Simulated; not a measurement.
Which YAML input does this script hand to the engine? (the DFT code, driven from Python)

`scf_cdco3.py`:
```python
"""SCF run for CdCO3."""

import dft
from ase import Atoms
import numpy as np


def main() -> None:
    atoms = Atoms(
        ["Cd", "Cd", "C", "C", "O", "O", "O", "O", "O", "O"],
        scaled_positions=[
            (0.0, 0.0, 0.0),
            (0.5, 0.5, 0.5),
            (0.25, 0.25, 0.25),
            (0.75, 0.75, 0.75),
            (0.5114, 0.9886, 0.25),
            (0.25, 0.5114, 0.9886),
            (0.9886, 0.25, 0.5114),
            (0.4886, 0.0114, 0.75),
            (0.75, 0.4886, 0.0114),
            (0.0114, 0.75, 0.4886),
        ],
        cell=[
            (2.4602, 1.4204, 5.4327),
            (-2.4602, 1.4204, 5.4327),
            (0.0, -2.8408, 5.4327),
        ],
        pbc=True,
    )
    system = dft.Crystal.from_ase(atoms)

    # settings of the run
    calc = system.calculation()
    calc = calc.functional("pbesol", dispersion="d3bj")
    calc = calc.kpoints(spacing=0.36)
    calc = calc.occupations("fixed").compute(forces=True, density=True)
    calc = calc.xc_energy_on_converged_density(["pbesol", "rpbe", "lda"])
    def show(event):
        row = event["data"]
        if event["event"] == "scf_iter" and row.get("free_energy_ev") is not None:
            print(f"  iteration {row['iter']:3d}  F = {row['free_energy_ev']:.6f} eV  residual {row['dr2_ev']:.2e}")


    result = calc.session().plan().execute(on_event=show)
    rep = result.report

    energy = rep["free_energy_ev"]
    print("CdCO3: {:.6f} eV = {:.6f} Ry = {:.6f} Ha".format(energy, energy / 13.605693, energy / 27.211386))
    print("Fermi level {:.4f} eV, {} k-points, {} symmetry operations".format(rep["fermi_energy_ev"], rep["n_kpoints"], rep["n_symmetry_ops"]))

    # forces, one row an atom
    forces = np.array(rep["forces_ev_ang"])
    norms = np.linalg.norm(forces, axis=1)
    print("largest force {:.4f} eV/A on atom {}".format(norms.max(), norms.argmax()))
    print(np.array2string(forces, precision=4, suppress_small=True))

    for entry in rep.get("xc_energy_on_converged_density", []):
        print(entry["functional"], {k: round(v, 3) for k, v in entry.items() if isinstance(v, float)})

    rho = result.density()
    total = sum(ch.density_e_per_ang3 for ch in rho.channels[:2]) if len(rho.channels) < 3 else rho.channels[0].density_e_per_ang3
    print("grid", rho.dims, "electrons", round(float(total.mean() * rho.cell_volume_ang3), 4))
    print(f"density range {total.min():.4f} to {total.max():.4f} e/A^3")
    print(np.array2string(total[:: max(rho.dims[0] // 8, 1), :: max(rho.dims[1] // 8, 1), 0], precision=3, suppress_small=True))


if __name__ == "__main__":
    main()
```

`python scf_cdco3.py` gives:
```text
DeckWarning: basis.ecutwfc = 420 eV, auto-derived from the records' recommended cutoffs: set by Cd (normal level)
  iteration   7  F = -20226.527233 eV  residual 1.50e-08
CdCO3: -20226.527233 eV = -1486.622345 Ry = -743.311173 Ha
Fermi level 7.1996 eV, 19 k-points, 12 symmetry operations
largest force 0.2414 eV/A on atom 4
[[-0.      0.     -0.    ]
 [-0.      0.      0.    ]
 [-0.      0.     -0.    ]
 [ 0.      0.      0.    ]
 [ 0.2414  0.     -0.    ]
 [-0.1207  0.209   0.    ]
 [-0.1207 -0.209  -0.    ]
 [-0.2414 -0.      0.    ]
 [ 0.1207 -0.209  -0.    ]
 [ 0.1207  0.209   0.    ]]
pbesol {'e_xc_with_core_ev': -9920.979}
rpbe {'e_xc_with_core_ev': -10139.15}
lda {'e_xc_with_core_ev': -9747.498}
grid (45, 45, 45) electrons 84.0
density range 0.0172 to 26.5906 e/A^3
[[26.591  3.78   0.174  0.179  0.075  0.075  0.179  0.174  3.78 ]
 [ 3.78   0.163  0.038  0.032  0.167  1.419  1.026  0.532  7.583]
 [ 0.174  0.06   0.025  0.161  3.071  6.702  0.522  0.335  0.47 ]
 [ 0.179  0.045  0.08   0.81   4.55   0.782  0.077  0.089  0.204]
 [ 0.075  0.067  0.182  0.449  0.278  0.056  0.067  0.144  0.213]
 [ 0.075  0.213  0.144  0.067  0.056  0.278  0.449  0.182  0.067]
 [ 0.179  0.204  0.089  0.077  0.782  4.55   0.81   0.08   0.045]
 [ 0.174  0.47   0.335  0.522  6.702  3.071  0.161  0.025  0.06 ]
 [ 3.78   7.583  0.532  1.026  1.419  0.167  0.032  0.038  0.163]]
```
(Warnings from the package without file and line.)

`input.yaml`:
```yaml
crystal:
  lattice:
    - [2.4602, 1.4204, 5.4327]
    - [-2.4602, 1.4204, 5.4327]
    - [0.0, -2.8408, 5.4327]
  atoms:
    - { symbol: Cd, position: [0.0, 0.0, 0.0] }
    - { symbol: Cd, position: [0.5, 0.5, 0.5] }
    - { symbol: C, position: [0.25, 0.25, 0.25] }
    - { symbol: C, position: [0.75, 0.75, 0.75] }
    - { symbol: O, position: [0.5114, 0.9886, 0.25] }
    - { symbol: O, position: [0.25, 0.5114, 0.9886] }
    - { symbol: O, position: [0.9886, 0.25, 0.5114] }
    - { symbol: O, position: [0.4886, 0.0114, 0.75] }
    - { symbol: O, position: [0.75, 0.4886, 0.0114] }
    - { symbol: O, position: [0.0114, 0.75, 0.4886] }
kpoints:
  mp_grid: { kspacing: 0.36 }
hamiltonian:
  xc: pbesol
  dispersion: d3bj
scf:
  occupations: { method: fixed }
output:
  write_density: true
  xc_energy_on_converged_density: [pbesol, rpbe, lda]
  forces: true
```

The program run on that file:
```console
$ dft run input.yaml --threads 1 --pin off --max-ram 3072MiB --backend cpu --events-out ev --progress --plain --runs-dir out
Engine: dft, x86_64-unknown-linux-gnu
Pseudopotentials: kind: paw
Pseudopotential: Cd, paw, valence charge 20, recommended cutoff 420 eV (normal), Cd.paw
Pseudopotential: C, paw, valence charge 4, recommended cutoff 420 eV (normal), C.paw
Pseudopotential: O, paw, valence charge 6, recommended cutoff 420 eV (normal), O.paw
Functional definition: PBEsol
  exchange = pbesol_x
  correlation = pbesol_c
Crystal: 10 atoms, lattice volume = 113.906 Å³
Basis set: ecut = 420 eV, 2221 PW (Γ), exchange–correlation on 90×90×90 points (8 copies of the dense FFT grid, shifted against one another)
Bands: 52, of which v1, the nominal top of the filled ones, is band 42 counted from 1 (41 counted from 0)
Symmetry: 12 space group operations
Space group: R-3c (ITA 167), of the structure as read, at distance tolerance 4.8e-5 Å
k-points: 19 of 125
Non-local potential: Cd, projectors of the file, l = 0: 3, l = 1: 2, l = 2: 2, l = 3: 1
Non-local potential: C, projectors of the file, l = 0: 2, l = 1: 2, l = 2: 1
Non-local potential: O, projectors of the file, l = 0: 2, l = 1: 2, l = 2: 1
PAW form: soft (Blöchl's): semilocal exchange-correlation on the pseudo side does not see the compensation charge
PAW frozen core: Cd, regenerated for the run's functional, and the local potential with it (the file was generated under x = pbe(κ = 0.804, μ = 0.2195149727645171), c = pbe(β = 0.06672455060314922))
PAW frozen core: C, regenerated for the run's functional, and the local potential with it (the file was generated under x = pbe(κ = 0.804, μ = 0.2195149727645171), c = pbe(β = 0.06672455060314922))
PAW frozen core: O, regenerated for the run's functional, and the local potential with it (the file was generated under x = pbe(κ = 0.804, μ = 0.2195149727645171), c = pbe(β = 0.06672455060314922))
PAW one-centre angular grid: Cd, 590 points (default); XC on 64 Gauss nodes
PAW one-centre angular grid: C, 110 points (default); XC on 64 Gauss nodes
PAW one-centre angular grid: O, 110 points (default); XC on 64 Gauss nodes
Initial density: superposition of atomic densities (neutral atoms: chi_scale 0, normalization atom), corrected by the library's trained network
Initial wavefunctions: pseudopotential atomic-orbital guess
Functional: x = pbesol(κ = 0.804, μ = 0.12345679012345678), c = pbesol(β = 0.046)
Listed functional: x = pbesol(κ = 0.804, μ = 0.12345679012345678), c = pbesol(β = 0.046)
Listed functional: x = rpbe, c = pbe(β = 0.06672455060314922)
Listed functional: x = slater, c = lda
SCF iter   1: F=—  HF=-20226.567094 eV  |F-HF|=—  |Δ(HF+E_count)|=         —  Δρ=1.28e-2  dr2=1.39e-1  ethr=1.77e-3  ⟨swp⟩=5.3  Hψ=3385  notcnv=0  defer=149
preconditioner: auto → Resta (q_TF=auto, 2.593 Å⁻¹)  ε∞=4.5  [insulator: Δε(μ)=2.756 eV  Ē_g=15.334 eV  n_scr=34 (ndim 8)  ℏωp=28.7 eV  f_vac=0.070  ε∞_Penn≈4.5]
SCF iter   2: F=—  HF=-20226.527949 eV  |F-HF|=—  |Δ(HF+E_count)|=   3.91e-2  Δρ=2.52e-3  dr2=7.21e-3  ethr=1.65e-4  ⟨swp⟩=2.0  Hψ=1736  notcnv=0  defer=152
SCF iter   3: F=—  HF=-20226.527179 eV  |F-HF|=—  |Δ(HF+E_count)|=   7.69e-4  Δρ=1.09e-3  dr2=1.32e-3  ethr=8.58e-6  ⟨swp⟩=2.0  Hψ=1570  notcnv=0  defer=152
SCF iter   4: F=—  HF=-20226.527279 eV  |F-HF|=—  |Δ(HF+E_count)|=   9.94e-5  Δρ=3.07e-4  dr2=7.74e-5  ethr=1.57e-6  ⟨swp⟩=2.0  Hψ=1466  notcnv=0  defer=152
SCF iter   5: F=—  HF=-20226.527228 eV  |F-HF|=—  |Δ(HF+E_count)|=   5.12e-5  Δρ=8.34e-5  dr2=6.13e-6  ethr=9.21e-8  ⟨swp⟩=2.7  Hψ=1691  notcnv=0  defer=101
SCF iter   6: F=—  HF=-20226.527232 eV  |F-HF|=—  |Δ(HF+E_count)|=   4.91e-6  Δρ=2.27e-5  dr2=4.33e-7  ethr=7.29e-9  ⟨swp⟩=2.1  Hψ=1519  notcnv=0  defer=105
SCF iter   7: F=-20226.527233 eV  HF=-20226.527233 eV  |F-HF|=1.98e-8  |Δ(HF+E_count)|=   9.22e-7  Δρ=3.59e-6  dr2=1.50e-8  ethr=1.19e-10  ⟨swp⟩=4.8  Hψ=3323  notcnv=0
SCF 1 converged in 7 iterations: F = -20226.527233 eV  dr2 = 1.50e-8
  greatest PAW one-centre occupation: 1.000 electrons in one spin orbital (limit 2), on the Cd atom at site 0 (counted from 0), in its partial waves of l = 1
SCF converged after 7 iterations
Free energy (F): -20226.527233 eV
Harris-Foulkes:  -20226.527233 eV  (|F-HF|=1.98e-8)
Internal energy: -20226.527233 eV  (E = F + TS)
E sigma→0 (E₀):  -20226.527233 eV
Fermi energy:    7.199619 eV
--- Per-component energies (eV) ---
  E_band       = -1040.735270
  E_kinetic    = 2241.372280
  E_local      = -9260.719397  (includes V_loc(G=0)·N_el)
  E_nonlocal   = 425.435988
  E_hartree    = 3992.364840
  E_xc         = -876.446768
  E_vxc        = -1112.303039  (∫ρ·V_xc dr)
  E_paw        = -9140.905324  (= ΣΔE_a)
  E_vpaw       = -1319.268036  (= ΣTr[D̂ρ^β])
  E_aug_tail   = 0.014820  (compensation charges beyond the density's cutoff)
  E_ewald      = -7607.373097
  E_disp       = -1.208422  (pairwise vdW)
  E_core_change = 0.937848  (= ΣΔE_core)
  E_smearing   = -0.000000  (= −TS)
  E_closure    = 0.000000  (closes the sum)
  Σ components = -20226.527233   (vs F -20226.527233, Δ=0.00e0)
--- Forces (eV/Å), atoms counted from 1 ---
  atom   1  Cd    -0.00000000     0.00000000    -0.00000000
  atom   2  Cd     0.00000000     0.00000000     0.00000000
  atom   3  C     -0.00000000     0.00000000    -0.00000000
  atom   4  C      0.00000000     0.00000000     0.00000000
  atom   5  O      0.24138848     0.00000000    -0.00000000
  atom   6  O     -0.12069424     0.20904855     0.00000000
  atom   7  O     -0.12069424    -0.20904855    -0.00000000
  atom   8  O     -0.24138848    -0.00000000     0.00000000
  atom   9  O      0.12069424    -0.20904855    -0.00000000
  atom  10  O      0.12069424     0.20904855     0.00000000
  max |Σ_I F_I| component: 8.33e-17 eV/Å
--- E_xc of listed functionals on the converged density (eV per cell; not total energies) ---
  on the closing iteration's output density plus the core of the run's pseudopotentials (for a meta-GGA, its output tau too, plus the cores' where a run under it adds that), as the run's own E_xc is; on PAW an entry holds the one-centre parts besides; self-consistent for pbesol alone
  E_xc = -9920.979264  pbesol
  E_xc = -10139.149684  rpbe
  E_xc = -9747.498182  lda
```

Reading the output:
- Total energies depend on the potentials; only differences at equal settings carry meaning. A total without «per atom» is that of the cell as typed.
- With fixed filling the reported Fermi level is the top filled level among the k-points of the SCF.
- An absolute Fermi energy rests on an arbitrary zero of the periodic potential and has no direct meaning.
- The fields are valence quantities on the plane-wave grid; their values near the nuclei depend on the potentials.
- The starting cell is as deposited in a crystallographic database; the results hold for this polymorph, which needn't be the stable one.
- Cost: of the order of 5 core-seconds.

(Lines on the test bed's own set-up are left out of the output.)
